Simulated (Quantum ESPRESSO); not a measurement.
Crystal: Th.

```
CELL_PARAMETERS angstrom
-2.05500 2.05500 2.05500
2.05500 -2.05500 2.05500
2.05500 2.05500 -2.05500
ATOMIC_POSITIONS crystal
Th 0.00000 0.00000 0.00000
```

This isn't the form of Th at room conditions, which is fcc.

```yaml
Program: Quantum ESPRESSO 7.5
Task: single point
Functional: PBE
Potentials_or_basis: unnamed-code NC SR PBE actinides with PseudoDojo
Cutoff: 952 eV
Density_cutoff: 3810 eV
k_mesh: 9 × 9 × 9
Occupations: fermi-dirac, width 0.05 eV
Spin: no spin polarisation
```

On this cell: pressure -3.4 GPa; band gap on the k mesh none (metal or under the smearing width).

The same run follows on a disturbed copy (cell strained at random at fixed volume):

```
Th
1.0
    -2.12731    1.99223    2.09687
     2.06581   -1.98663    2.02975
     2.14493    2.00424   -2.09126
Th
1
Direct
  0.00866 0.00143 0.01194
```

Q: What changes?

A: The energy (extrapolated to zero smearing) moves by -4.9 meV/atom; pressure -3.4 GPa; band gap on the k mesh none (metal or under the smearing width).

Stress tensor (GPa, compression positive):
```
-2.49 -0.17  0.64
-0.17 -4.58 -0.05
 0.64 -0.05 -3.01
```

The energy falls, though the first cell shows no forces: that form is unstable against this distortion, unless noise or another electronic state is at work.

Caveats: spin-orbit coupling is left out, which moves the levels of the heavy elements.

Of two timed runs behind this (PBE single point), the shorter took 62 s of wall time and the longer 12 min, on 2 threads of Arm Neoverse V1. Launch command of the longer: `OMP_NUM_THREADS=2 pw.x -in pw.in > pw.out`. The hosts were shared, so the times are rough.
